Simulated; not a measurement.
Set up this calculation, as the native input.

* Task: relaxation of cell and atoms
* Functional: PBEsol
* Potentials or basis: built-in PAW
* Cutoff: 420 eV (not typed: the program's choice for these potentials)
* k mesh: 5 × 5 × 7
* Occupations: fermi-dirac, width 0.05 eV
* Spin: no spin polarisation
* Hubbard terms: Ru d U = 6 eV, Zr d U = 6 eV
* Hubbard projectors: ortho-atomic (the default)
* Double counting: fll (the default)

Crystal: ZrPRu.

```
CELL_PARAMETERS angstrom
6.45438 0.00000 0.00000
-3.22719 5.58966 0.00000
0.00000 0.00000 3.80105
ATOMIC_POSITIONS crystal
Ru 0.00000 0.24439 0.50000
Ru 0.24439 0.00000 0.50000
Ru 0.75561 0.75561 0.50000
Zr 0.00000 0.58407 0.00000
Zr 0.58407 0.00000 0.00000
Zr 0.41593 0.41593 0.00000
P 0.00000 0.00000 0.00000
P 0.33333 0.66667 0.50000
P 0.66667 0.33333 0.50000
```

The cell is a database's computed one.

The input as run:

input.yaml

```yaml
crystal:
  lattice:
    - [6.4543810399, 0.0, 0.0]
    - [-3.22719052, 5.5896579463, 0.0]
    - [0.0, 0.0, 3.80104855]
  atoms:
    - { symbol: Ru, position: [0.0, 0.24439269, 0.5] }
    - { symbol: Ru, position: [0.24439269, 0.0, 0.5] }
    - { symbol: Ru, position: [0.75560731, 0.75560731, 0.5] }
    - { symbol: Zr, position: [0.0, 0.58407478, 0.0] }
    - { symbol: Zr, position: [0.58407478, 0.0, 0.0] }
    - { symbol: Zr, position: [0.41592522, 0.41592522, 0.0] }
    - { symbol: P, position: [0.0, 0.0, 0.0] }
    - { symbol: P, position: [0.3333333333, 0.6666666667, 0.5] }
    - { symbol: P, position: [0.6666666667, 0.3333333333, 0.5] }
hamiltonian:
  xc: pbesol
  pseudopotentials: { kind: paw }
  hubbard:
    sites:
      - { species: Ru, l: d, u_eff: 6.0 }
      - { species: Zr, l: d, u_eff: 6.0 }
kpoints:
  mp_grid: { grid: [5, 5, 7] }
scf:
  occupations: { method: fermi_dirac, width: 0.05 }
output:
  forces: true
  stress: true
  eigenvalues: true
relax:
  f_tol: 0.01
  max_steps: 40
  cell: { stress_tol: 0.05 }
```

Potentials or basis: built-in PAW.

Command:

```bash
$ dft run input.yaml --threads 4 --pin off --max-ram 11264MiB --backend cpu --events-out ev --progress --plain --runs-dir out
```

It gave:

The relaxed volume is 15.38 Å³/atom. The relaxed cell is a = 6.434 Å, b = 6.434 Å, c = 3.860 Å, α = 90.00°, β = 90.00°, γ = 120.00°. The space group after relaxing (to 0.05 Å) is P-62m (No. 189), the energy gained by relaxing is 8.5 meV/atom and the ionic steps are 6. The pressure after relaxing is 0.0 GPa and the band gap on the k mesh is none (metal or under the smearing width).

Caveat: the plane-wave basis is chosen anew once the cell has moved, so the energies of steps on either side of that aren't comparable; U without spin polarisation on a metal has little footing; the PAW data sets come from PBE, with cores solved anew for the run's functional, which leaves a small shift of forces and pressure; the U is typed as a test and isn't derived for this compound.

Wall time 29 s on 4 threads of Arm Neoverse V2 (shared host), peak memory 0.66 GiB.
